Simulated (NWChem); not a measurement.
# CHF3 (trifluoromethane): r2SCAN/def2-SVPD

We compute energy and forces of CHF3 (trifluoromethane). 

The results are computed with NWChem 7.3.0.

### 1 Starting point

The species is CHF3 (5 atoms), meant as a singlet with charge 0. As SMILES, `FC(F)F`. The shape is that of a PBE0-D4/def2-TZVP optimisation.

Bond lengths: F1–C2 1.331 Å, C2–F3 1.331 Å, C2–F4 1.331 Å, C2–H5 1.093 Å. Angles: F1–C2–F3 108.5°, F1–C2–F4 108.5°, F3–C2–F4 108.5°, F1–C2–H5 110.4°, F3–C2–H5 110.4°, F4–C2–H5 110.4°.

### 2 Energy and gradient at r2SCAN/def2-SVPD

The input, chf3.nw:

```
START chf3
TITLE "CHF3"
memory total 2200 mb

GEOMETRY noautosym nocenter noautoz
   F       -0.668650      -0.329700       1.079190
   C        0.019500       0.056360       0.006820
   F        1.047350      -0.773770      -0.157470
   F       -0.772570      -0.035090      -1.059420
   H        0.374370       1.082210       0.130870
END

BASIS spherical bse
   * library def2-SVPD
END

DFT
   xc r2scan
   grid fine
   convergence energy 1e-08
   maxiter 100
   mulliken
END

TASK dft gradient
```

Command:

```console
$ nwchem chf3.nw > chf3.out
```

Q: Predict the results. Wanted: total energy; dipole moment; HOMO energy; LUMO energy; HOMO–LUMO gap; largest force on an atom.

Computed results:

Level: r2SCAN/def2-SVPD.

| quantity | value |
| --- | --- |
| total energy | -337.85552 Eh |
| dipole moment | 1.56 D |
| HOMO energy | -10.06 eV |
| LUMO energy | 1.06 eV |
| HOMO–LUMO gap | 11.12 eV |
| largest force on an atom | 0.438 eV/Å |

**Reading.** Mulliken charges run from -0.40 on F1 to +1.46 on C2; in a basis this large or diffuse they mean little. The largest force is 0.44 eV/Å: the shape isn't a stationary point for this species at this level. The measured dipole moment is 1.65 D (NIST CCCBDB); the computed value is 0.09 D (6 %) too low.

**Sources of the measured values.**

NIST CCCBDB quotes, for the gas: dipole moment 1.65 D.

Cost: the NWChem run behind this (5 atoms in its input) took 15 s on one thread of AMD EPYC 7B13 (Zen 3). The host was shared, so the time is rough.
